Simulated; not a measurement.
Runs of the program on SiRu. It takes space group Pm-3m (No. 221, cubic). The conventional cell has a = 2.916 Å, b = 2.916 Å, c = 2.916 Å, α = 90.00°, β = 90.00°, γ = 90.00°. Ru (site symmetry m-3m) is surrounded by 8 Si at 2.53 Å. Si (site symmetry m-3m) has 8 Ru at 2.53 Å as nearest neighbours. The cell comes from a database or a generator and needn't be the stable form of this composition.

```tsv
task	level	spin	cell	k mesh	points for each segment of the path	gap on the mesh (eV)	pressure (GPa)	relaxed volume (Å³/atom)
relaxation of cell and atoms	PBEsol	off	relaxed	9 × 9 × 9	-	none	0.0	(b)
band structure	LDA	off	as given	9 × 9 × 9	14	none	-6.2	-
band structure	PBEsol	off	as given	9 × 9 × 9	14	none	(a)	-
relaxation of cell and atoms	LDA	off	relaxed	9 × 9 × 9	-	none	0.0	12.12
band structure	LDA	SOC, no magnetisation	as given	7 × 7 × 7	14	none	-5.2	-
```

Alike in all rows: potentials or basis built-in PAW; cutoff (eV) 420; smearing fermi-dirac 0.05 eV.

Task: Estimate the missing entries.

Result: (a) -1.5; (b) 12.33.

Caveats: the PAW data sets come from PBE, with cores solved anew for the run's functional, which leaves a small shift of forces and pressure; the plane-wave basis is chosen anew once the cell has moved, so the energies of steps on either side of that aren't comparable (some runs).

A k mesh can miss the band edges, and rows without SOC leave out spin-orbit coupling on Ru.

A gap of «none» marks a metal or a gap under the smearing width.

Runs at the PBE level aren't shown here.

Wall time of the runs with 2 atoms in the input: PBEsol band structure, 1.2 s; LDA band structure, 1.4 s; PBEsol cell relaxation, 2.7 s; LDA cell relaxation, 4 s; LDA band structure with spin-orbit coupling, 4.3 s. They ran on 2 threads of Intel Xeon Platinum 8259CL (Skylake/Cascade Lake). Each time covers all that its run computed. The hosts were shared, so the times are rough. The program was a development build.
